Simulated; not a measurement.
**Li$_{3}$P: where the heat goes in a short trajectory**

These are results of an electronic-structure code, DFT PBE, scalar-relativistic, plane waves, PAW, not measurements. The runs took a 420 eV cutoff, a shifted (0.5, 0.5, 0.5 steps) 4×2×2 mesh and Fermi–Dirac smearing (0.069 eV). The mesh is coarse. No spin polarisation.

16 atoms start on the lattice sites below (V = 243.4 Å³, 1.02 times the source cell's; static pressure -1.52 GPa, largest force component 0.01 eV/Å) with velocities drawn for 800 K; Langevin thermostat aiming at the same temperature, fixed cell, 58 steps of 1.5 fs.

```
Li P
1.0
    -2.14612   -3.71719    0.00000
    -6.43836    3.71719    0.00000
     0.00000    0.00000   -7.62919
Li P
12 4
Direct
  0.50000 0.50000 0.75000
  0.00000 0.00000 0.75000
  0.50000 0.50000 0.25000
  0.00000 0.00000 0.25000
  0.00000 0.66667 0.41700
  0.50000 0.16667 0.41700
  0.00000 0.33333 0.91700
  0.50000 0.83333 0.91700
  0.00000 0.66667 0.08300
  0.50000 0.16667 0.08300
  0.00000 0.33333 0.58300
  0.50000 0.83333 0.58300
  0.00000 0.66667 0.75000
  0.50000 0.16667 0.75000
  0.00000 0.33333 0.25000
  0.50000 0.83333 0.25000
```

| t (fs) | T (K) | kinetic energy (meV/atom) | potential energy over the first frame (meV/atom) | P with the kinetic part (GPa) |
| --- | --- | --- | --- | --- |
| 0.0 | 750 | 96.9 | 0.0 | -0.84 |
| 6.0 | 539 | 69.6 | 9.5 | -0.86 |
| 12.0 | 384 | 49.7 | 25.8 | -0.73 |
| 18.0 | 438 | 56.6 | 42.0 | -0.36 |
| 24.0 | 568 | 73.4 | 48.1 | -0.06 |
| 30.0 | 500 | 64.7 | 53.6 | -0.02 |
| 36.0 | 581 | 75.1 | 56.6 | 0.14 |
| 42.0 | 818 | 105.8 | 58.6 | 0.39 |
| 48.0 | 742 | 96.0 | 59.4 | 0.32 |
| 54.0 | 729 | 94.3 | 61.2 | 0.38 |
| 60.0 | 634 | 81.9 | 66.5 | 0.49 |
| 66.0 | 427 | 55.2 | 75.5 | 0.56 |
| 72.0 | 635 | 82.1 | 81.3 | 0.88 |
| 78.0 | 476 | 61.5 | 94.4 | 0.99 |
| 84.0 | 485 | 62.7 | 109.1 | 1.20 |

T counts 3N degrees of freedom. Means over every step of the second half, not only the rows shown: T = 591 K, kinetic energy 76.3 meV/atom, potential energy 78.0 meV/atom, P = 0.67 GPa.

Q: Does the potential energy follow equipartition for harmonic vibrations?

A: In a harmonic crystal each vibration holds as much potential as kinetic energy on average; T is counted on all 3N degrees of freedom here, and the thermostat also drives the centre of mass, which has no potential energy, so the share is (N − 1)/N of the kinetic energy, 71.6 meV/atom. The run has 78.0, a ratio of 1.09. That is near one, as for a crystal vibrating about its sites. So short a run gives a rough mean. T is still well under the temperature that the thermostat aims for.

Q: Split the rise of pressure into the kinetic part and the rest. Can a thermal Grüneisen parameter be estimated?

A: The program counts the kinetic part as N k_B T/V = 0.54 GPa. The pressure lies 2.19 GPa over the static one in all, so the forces add 1.66 GPa. For a harmonic mode with ω ∝ V^(−γ) and an amplitude that scales with the cell, the forces add (2γ − 2/3)U/V, which needs no equipartition; when U equals the kinetic energy K, this and the kinetic part 2K/(3V) sum to the Mie–Grüneisen γE_th/V. With U = N × 78.0 meV, γ = 1/3 + V ΔP_forces/(2U) = 1.34, for harmonic vibrations a mean over the modes weighted by their potential energy, for uniform scaling of the cell (in a layered or otherwise anisotropic crystal this differs from γ under hydrostatic pressure). Most solids fall between 1 and 3, and tetrahedral, framework and layered ones often lower; anharmonic motion and pressure swings in a cell of 16 atoms make this value uncertain by tenths or more. The mean pressure differs by 0.5 GPa between the two halves of this window, worth 0.3 in γ, so slow motion isn't averaged out and the value is a rough guess.

Wall times with 16 atoms in the input: PBE single point, 2 s; PBE dynamics run, 75 s. They ran on 4 threads (processor not recorded). Launch command: `dft run input.yaml --threads 4 --pin off --max-ram 5120MiB --backend cpu --events-out ev --progress --plain --runs-dir out`. This isn't a like-for-like benchmark. The program was a development build.
